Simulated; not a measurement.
# Structures of BaTe: which is lowest?

Plane-wave DFT with scalar-relativistic PAW potentials, cutoff 420 eV, Γ-centred meshes chosen by cell and gap, Gaussian smearing with energies taken to zero width. Every cell was relaxed (cell and atoms) in a run of its own, within the symmetry of its start. Functional: PBE.

Relaxed structures (starts from databases or built by putting these elements on another compound's sites):
A. P4/nmm, 4 atoms in the computed cell, a = 6.000 Å, c = 4.245 Å; sites (symmetry × multiplicity) Ba -4m2 × 2, Te 4mm × 2; start: built
B. F-43m, 2 atoms in the computed cell, a = 7.828 Å; sites (symmetry × multiplicity) Ba -43m × 4, Te -43m × 4; start: built
C. Fm-3m, 2 atoms in the computed cell, a = 7.067 Å; sites (symmetry × multiplicity) Ba m-3m × 4, Te m-3m × 4; start: database
D. P6_3/mmc, 4 atoms in the computed cell, a = 5.972 Å, c = 6.995 Å; sites (symmetry × multiplicity) Ba -6m2 × 2, Te -6m2 × 2; start: built

Rank them by energy. Could pressure change the order?

```tsv
structure	group	E − E(lowest) (meV/atom)	V (Å³/atom)	gap on mesh (eV)
C	Fm-3m	0.0	44.11	1.66
D	P6_3/mmc	121	54.01	1.96
A	P4/nmm	164	38.20	0.86
B	F-43m	271	59.96	2.57
```

C is lowest, 121 meV/atom under D. A is denser by 5.91 Å³/atom, so pressure favours it: ΔE/ΔV, with ΔE in eV and 1 eV/Å³ = 160.2 GPa, gives about 4.4 GPa for equal enthalpy if both cells were rigid, a rough figure since the two compress differently. Other structures may lie lower than all of these, and vibrations aren't counted.

Spin-orbit coupling is left out, which matters for the bands of heavy elements.

Timing: 4 timed runs behind this (PBE cell relaxation; inputs of 2 to 4 atoms) took 2 to 48 s of wall time each, on 1 to 4 threads of various Arm Neoverse and Intel Xeon processors. Launch command of the longest: `dft run input.yaml --threads 1 --pin off --max-ram 2560MiB --backend cpu --events-out ev --progress --plain --runs-dir out`. The hosts were shared, and the program was a development build.
